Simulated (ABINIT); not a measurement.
# BiBrO (P4/nmm) in ABINIT: relaxation of cell and atoms with LDA

Aim: the relaxation of cell and atoms of BiBrO with LDA.

All numbers are computed with ABINIT 10.8.3 (patched build); they aren't measurements. Logs are shortened: lines on timing, memory, paths and dates and some standing lists are left out, and cuts for length are marked. The log counts tension as positive stress, the text compression.

## 1. The structure

Symmetry: P4/nmm, No. 129, tetragonal system. The conventional cell has a = 3.916 Å, b = 3.916 Å, c = 8.077 Å, α = 90.00°, β = 90.00°, γ = 90.00°. Around Bi (site symmetry 4mm) lie 4 O at 2.32 Å. Br (site symmetry 4mm) has 4 Bi at 3.18 Å and 4 O at 3.42 Å as nearest neighbours. Around O (site symmetry -4m2) lie 4 Bi at 2.32 Å.

## 2. Relaxation of cell and atoms, LDA

The input, run.abi:

```
pp_dirpath "./"
pseudos "Bi.LDA_PW-JTH.xml, Br.LDA_PW-JTH.xml, O.LDA_PW-JTH.xml"

acell 3*1.0
rprim
     7.4001675040     0.0000000000     0.0000000000
     0.0000000000     7.4001675040     0.0000000000
     0.0000000000     0.0000000000    15.2633179086
ntypat 3
znucl 83 35 8
natom 6
typat 1 1 2 2 3 3
xred
     0.5000000000     0.0000000000     0.8460000000
     0.0000000000     0.5000000000     0.1540000000
     0.5000000000     0.0000000000     0.3470000000
     0.0000000000     0.5000000000     0.6530000000
     0.5000000000     0.5000000000     0.0000000000
     0.0000000000     0.0000000000     0.0000000000
chkprim 0
chksymtnons 0
tolsym 1.0e-6

ecut 816.341587 eV
pawecutdg 52.0

kptopt 1
ngkpt 5 5 3
nshiftk 1
shiftk 0.0 0.0 0.0

ixc 7

nband 34
occopt 3
tsmear 0.05 eV

nstep 100
tolvrs 1.0e-9

iomode 3
prtwf 0
prtden 0
prteig 0
prtebands 0
enunit 1
prtvol 2

ionmov 2
ntime 60
tolmxf 5.0e-5
optcell 2
dilatmx 1.08
ecutsm 0.5
```

Potentials or basis: JTH PAW LDA v2.0.

Run with:

```
> mpirun --bind-to none -np 4 abinit run.abi > log 2>&1
```

run.abo:

```text
.Version 10.8.3 of ABINIT
 Symmetries : space group P4/n m m (#129); Bravais tP (primitive tetrag.)
================================================================================
 Values of the parameters that define the memory need of the present run
     intxc =       0    ionmov =       2      iscf =      17    lmnmax =      18
     lnmax =       6     mgfft =      90  mpssoang =       3    mqgrid =    5352
     natom =       6  nloc_mem =       2    nspden =       1   nspinor =       1
    nsppol =       1      nsym =      16    n1xccc =       1    ntypat =       3
    occopt =       3   xclevel =       1
       mpw =        8282          nfft =      144000          nkpt =          12
Pmy_natom=         2
 PAW method is used; the additional fine FFT grid is defined by:
   mgfftf=       108    nfftf =    314928
================================================================================
================================================================================

--------------------------------------------------------------------------------
------------- Echo of variables that govern the present computation ------------
--------------------------------------------------------------------------------
 -outvars: echo values of preprocessed input variables --------
            acell      1.0000000000E+00  1.0000000000E+00  1.0000000000E+00 Bohr
              amu      2.08980370E+02  7.99040000E+01  1.59994000E+01
          chkprim           0
      chksymtnons           0
          dilatmx      1.08000000E+00
             ecut      3.00000000E+01 Hartree
           ecutsm      5.00000000E-01 Hartree
           enunit           1
           ionmov           2
              ixc           7
         kptrlatt        5    0    0      0    5    0      0    0    3
          kptrlen      3.70008375E+01
            natom           6
            nband          34
            ngfft          40      40      90
          ngfftdg          54      54     108
             nkpt          12
            nstep         100
             nsym          16
            ntime          60
           ntypat           3
           occopt           3
          optcell           2
        pawecutdg      5.20000000E+01 Hartree
           prtden           0
        prtebands           0
           prteig           0
           prtvol           2
            prtwf           0
            rprim      7.4001675040E+00  0.0000000000E+00  0.0000000000E+00
                       0.0000000000E+00  7.4001675040E+00  0.0000000000E+00
                       0.0000000000E+00  0.0000000000E+00  1.5263317909E+01
          spgroup         129
           tolsym      1.00000000E-06
           tolvrs      1.00000000E-09
           tsmear      1.83746611E-03 Hartree
            typat      1  1  2  2  3  3
           useylm           1
           xangst      1.9579999987E+00  0.0000000000E+00  6.8331419954E+00
                       0.0000000000E+00  1.9579999987E+00  1.2438579992E+00
                       1.9579999987E+00  0.0000000000E+00  2.8027189981E+00
                       0.0000000000E+00  1.9579999987E+00  5.2742809964E+00
                       1.9579999987E+00  1.9579999987E+00  0.0000000000E+00
                       0.0000000000E+00  0.0000000000E+00  0.0000000000E+00
            xcart      3.7000837520E+00  0.0000000000E+00  1.2912766951E+01
                       0.0000000000E+00  3.7000837520E+00  2.3505509579E+00
                       3.7000837520E+00  0.0000000000E+00  5.2963713143E+00
                       0.0000000000E+00  3.7000837520E+00  9.9669465943E+00
                       3.7000837520E+00  3.7000837520E+00  0.0000000000E+00
                       0.0000000000E+00  0.0000000000E+00  0.0000000000E+00
             xred      5.0000000000E-01  0.0000000000E+00  8.4600000000E-01
                       0.0000000000E+00  5.0000000000E-01  1.5400000000E-01
                       5.0000000000E-01  0.0000000000E+00  3.4700000000E-01
                       0.0000000000E+00  5.0000000000E-01  6.5300000000E-01
                       5.0000000000E-01  5.0000000000E-01  0.0000000000E+00
                       0.0000000000E+00  0.0000000000E+00  0.0000000000E+00
            znucl       83.00000   35.00000    8.00000

================================================================================

 chkinp: Checking input parameters for consistency.

[... 1998 lines left out ...]
    2     -0.00000000000000    -0.00000000000000     0.00064451160408
    3     -0.00000000000000    -0.00000000000000    -0.00060793655277
    4     -0.00000000000000    -0.00000000000000     0.00060793655277
    5     -0.00000000000000    -0.00000000000000    -0.00000000000000
    6     -0.00000000000000    -0.00000000000000     0.00000000000000
 frms,max,avg= 2.9533071E-04 6.4451160E-04   0.000E+00  0.000E+00  0.000E+00 e/A
 length scales=  7.331407829417  7.331407829417 14.891936898214 bohr
              =  3.879613944531  3.879613944531  7.880473627394 angstroms
 Fermi (or HOMO) energy (eV) =   4.81893   Average Vxc (eV)= -10.33191
 Eigenvalues (   eV  ) for nkpt=  12  k points:
 kpt#   1, nband= 34, wtk=  0.01333, kpt=  0.0000  0.0000  0.0000 (reduced coord)
 -18.37602  -18.15964  -18.15964  -18.14797  -18.14688  -18.10963  -18.08836  -18.07923
 -18.07923  -18.05680  -14.98164  -12.17016  -10.22850   -9.97608   -6.01811   -3.51463
  -1.24737   -1.24737    1.66169    1.75628    1.81938    1.81938    2.47771    2.47771
   2.48466    2.79670    2.79670    2.93391    6.09346    6.98385    8.68655    8.68655
  10.26130   10.40906
 kpt#   2, nband= 34, wtk=  0.05333, kpt=  0.2000  0.0000  0.0000 (reduced coord)
 -18.36327  -18.15723  -18.15592  -18.15577  -18.13003  -18.12017  -18.10913  -18.10147
 -18.06838  -18.06118  -14.68502  -12.37161  -10.08631   -9.84993   -6.21368   -4.08421
  -1.16096   -0.97536    0.64549    1.31934    1.40574    1.51776    1.85502    2.61266
   2.90117    3.03513    3.30348    3.40804    7.23389    7.58709    8.05755    8.46034
   9.27652   10.00436
 kpt#   3, nband= 34, wtk=  0.05333, kpt=  0.4000  0.0000  0.0000 (reduced coord)
 -18.33156  -18.25913  -18.14721  -18.14549  -18.13260  -18.13095  -18.09036  -18.07743
 -18.06621  -18.06563  -13.92130  -13.01350   -9.79123   -9.67214   -6.19325   -5.32583
  -0.90935   -0.34776   -0.24258    0.66657    0.71067    0.82959    2.22626    2.91349
   2.93225    3.05908    3.47163    3.65108    7.79832    8.28811    8.31061    8.85919
[... 40 lines left out ...]
  -1.53425   -0.30783    0.19230    0.46769    1.09943    2.06003    2.27602    2.27631
   2.68731    2.97227    3.24873    3.48743    7.12384    7.83705    8.20524    9.00903
   9.19191    9.32387
 kpt#  11, nband= 34, wtk=  0.21333, kpt=  0.4000  0.2000  0.3333 (reduced coord)
 -18.34392  -18.29142  -18.13710  -18.12646  -18.12017  -18.11534  -18.08745  -18.07558
 -18.07392  -18.07348  -13.72799  -12.96104   -9.74415   -9.57054   -6.35017   -5.62741
  -1.40314   -0.80048    0.21866    0.26560    1.03841    1.79879    1.97146    2.24589
   2.61072    2.72162    3.20208    3.41752    7.07974    7.96564    8.64208    9.02697
   9.49265    9.79594
 kpt#  12, nband= 34, wtk=  0.10667, kpt=  0.4000  0.4000  0.3333 (reduced coord)
 -18.36369  -18.34633  -18.13158  -18.12575  -18.08417  -18.08174  -18.07921  -18.07916
 -18.07851  -18.06955  -13.29241  -12.97407   -9.55732   -9.49117   -6.60784   -6.27801
  -1.43729   -1.03529   -0.13749    0.85533    0.88348    1.48112    1.77799    1.93134
   2.43645    2.59509    2.71910    2.85250    7.16589    7.92212    8.77466    9.29604
   9.63153    9.92527
 Total charge density [el/Bohr^3]
)     Maximum=    1.6172E+00  at reduced coord.    0.5000    0.0000    0.8426
)Next maximum=    1.6172E+00  at reduced coord.    0.0000    0.5000    0.1574
)     Minimum=   -1.4153E-03  at reduced coord.    0.5000    0.0000    0.3519
)Next minimum=   -1.4153E-03  at reduced coord.    0.0000    0.5000    0.6481
   Integrated=    5.6000E+01

--- !EnergyTerms
iteration_state     : {dtset: 1, itime: 14, icycle: 1, }
comment             : Components of total free energy in Hartree
kinetic             :  3.42346834779285E+01
hartree             :  7.26637463618796E+01
xc                  : -2.31796642911365E+01
Ewald energy        : -1.33688780541456E+02
psp_core            :  8.44247364472504E+00
local_psp           : -2.10560197077015E+02
PAW spherical_terms :  4.75485786163605E+01
internal            : -2.04539159808714E+02
'-kT*entropy'       : -7.29920823790122E-12
total_energy        : -2.04539159808721E+02
total_energy_eV     : -5.56579407998355E+03
...

--- !EnergyTermsDC
iteration_state     : {dtset: 1, itime: 14, icycle: 1, }
comment             : '"Double-counting" decomposition of free energy'
band_energy         : -1.62584573294070E+01
Ewald energy        : -1.33688780541456E+02
psp_core            :  8.44247364472504E+00
xc_dc               : -7.35283574463401E+01
PAW spherical_terms :  1.04939630636635E+01
internal            : -2.04539158608815E+02
'-kT*entropy'       : -7.29920823790122E-12
total_energy_dc     : -2.04539158608822E+02
total_energy_dc_eV  : -5.56579404733263E+03
...

--- !EnergyTermsWithPAWCore
iteration_state     : {dtset: 1, itime: 14, icycle: 1, }
comment             : 'Components of total free energy, including PAW core contributions'
Total energy        : -4.83950807820863E+04
Total energy DC     : -4.83950807808864E+04
Total energy (eV)   : -1.31689723556680E+06
Total energy DC (eV): -1.31689723553415E+06
...

 rms coord change=  1.2794E-03   atom, delta coord (reduced):
     1        0.000000000000      0.000000000000     -0.003560027824
     2       -0.000000000000      0.000000000000      0.003560027824
     3        0.000000000000      0.000000000000      0.001434356655
     4        0.000000000000      0.000000000000     -0.001434356655
     5        0.000000000000      0.000000000000     -0.000000000000
     6        0.000000000000     -0.000000000000     -0.000000000000

 Cartesian components of stress tensor (hartree/bohr^3)
  sigma(1 1)= -1.72483289E-08  sigma(3 2)=  0.00000000E+00
  sigma(2 2)= -1.72483289E-08  sigma(3 1)=  0.00000000E+00
  sigma(3 3)= -8.32311025E-08  sigma(2 1)=  0.00000000E+00

-Cartesian components of stress tensor (GPa)         [Pressure=  1.1546E-03 GPa]
- sigma(1 1)= -5.07463355E-04  sigma(3 2)=  0.00000000E+00
- sigma(2 2)= -5.07463355E-04  sigma(3 1)=  0.00000000E+00
- sigma(3 3)= -2.44874358E-03  sigma(2 1)=  0.00000000E+00

== END DATASET(S) ==============================================================
================================================================================

 -outvars: echo values of variables after computation  --------
            acell      7.3314078294E+00  7.3314078294E+00  1.4891936898E+01 Bohr
           etotal     -2.0453915861E+02
            fcart     -0.0000000000E+00 -0.0000000000E+00 -1.2533755161E-05
                      -0.0000000000E+00 -0.0000000000E+00  1.2533755161E-05
                      -0.0000000000E+00 -0.0000000000E+00 -1.1822483657E-05
                      -0.0000000000E+00 -0.0000000000E+00  1.1822483657E-05
                      -0.0000000000E+00 -0.0000000000E+00 -1.9423195287E-31
                      -0.0000000000E+00 -0.0000000000E+00  1.2360215183E-31
           strten     -1.7248328862E-08 -1.7248328857E-08 -8.3231102522E-08
                       0.0000000000E+00  0.0000000000E+00  0.0000000000E+00
           xangst      1.9398069723E+00  7.2892674842E-30  6.6388259834E+00
                      -6.7374450806E-30  1.9398069723E+00  1.2416476440E+00
                       1.9398069723E+00  4.2419959694E-31  2.7458277585E+00
                       1.1631498713E-30  1.9398069723E+00  5.1346458689E+00
                       1.9398069723E+00  1.9398069723E+00 -9.2738166758E-20
                       4.8069483717E-31 -2.8141885164E-32 -9.2738166744E-20
             xred      5.0000000000E-01  1.8788641314E-30  8.4243997218E-01
                      -1.7366277101E-30  5.0000000000E-01  1.5756002782E-01
                       5.0000000000E-01  1.0934067229E-31  3.4843435666E-01
                       2.9981072548E-31  5.0000000000E-01  6.5156564334E-01
                       5.0000000000E-01  5.0000000000E-01 -1.1768095567E-20
                       1.2390275013E-31 -7.2537849298E-33 -1.1768095565E-20
 Calculation completed.
```

Wall time 8.5 min (4 MPI ranks of Arm Neoverse V2, shared host); peak memory 0.76 GiB.

What came out:

```yaml
Free_energy: -5565.7940 eV
Relaxed_volume: 19.77 Å³/atom
Relaxed_cell: a = 3.880 Å, b = 3.880 Å, c = 7.880 Å, α = 90.00°, β = 90.00°, γ = 90.00°
Space_group_after_relaxing_to_0.05_Å: P4/nmm (No. 129)
Energy_gained_by_relaxing: 6.5 meV/atom
Ionic_steps: 14
Pressure_after_relaxing: 0.0 GPa
Band_gap_on_the_k_mesh: 2.10 eV, indirect (least direct gap 2.45 eV)
Valence_electrons_inside_the_program's_atomic_spheres: Bi 12.04; Br 4.94; O 4.52
```

The path:
| step | energy change (eV) | largest force (eV/Å) | pressure (GPa) | volume (Å³) |
| --- | --- | --- | --- | --- |
| 1 | 0.0000 | 0.1958 | -2.74 | 123.86 |
| 2 | -0.0162 | 0.1617 | -1.96 | 122.83 |
| 3 | -0.0337 | 0.2375 | 0.05 | 120.25 |
| 4 | -0.0347 | 0.1980 | 0.05 | 120.17 |
| 5 | -0.0372 | 0.0073 | -0.02 | 119.85 |
| 6 | -0.0373 | 0.0090 | -0.03 | 119.84 |
| 7 | -0.0381 | 0.0409 | -0.01 | 119.45 |
| 8 | -0.0381 | 0.0369 | -0.03 | 119.46 |
| 9 | -0.0383 | 0.0271 | -0.04 | 119.45 |
| 10 | -0.0385 | 0.0402 | -0.05 | 119.36 |
| 11 | -0.0387 | 0.0431 | -0.04 | 119.09 |
| 12 | -0.0389 | 0.0255 | -0.02 | 118.78 |
| 13 | -0.0390 | 0.0058 | 0.00 | 118.60 |
| 14 | -0.0390 | 0.0006 | 0.00 | 118.61 |

Final structure:
```
CELL_PARAMETERS angstrom
3.87961 0.00000 0.00000
0.00000 3.87961 0.00000
0.00000 0.00000 7.88047
ATOMIC_POSITIONS crystal
Bi 0.50000 0.00000 0.84244
Bi 0.00000 0.50000 0.15756
Br 0.50000 0.00000 0.34843
Br 0.00000 0.50000 0.65157
O 0.50000 0.50000 0.00000
O 0.00000 0.00000 0.00000
```

Caveat: spin-orbit coupling is left out, which as a rule narrows the gap of such compounds by several tenths of an eV; an odd mesh through Γ misses points on the zone boundary, where band edges often lie.
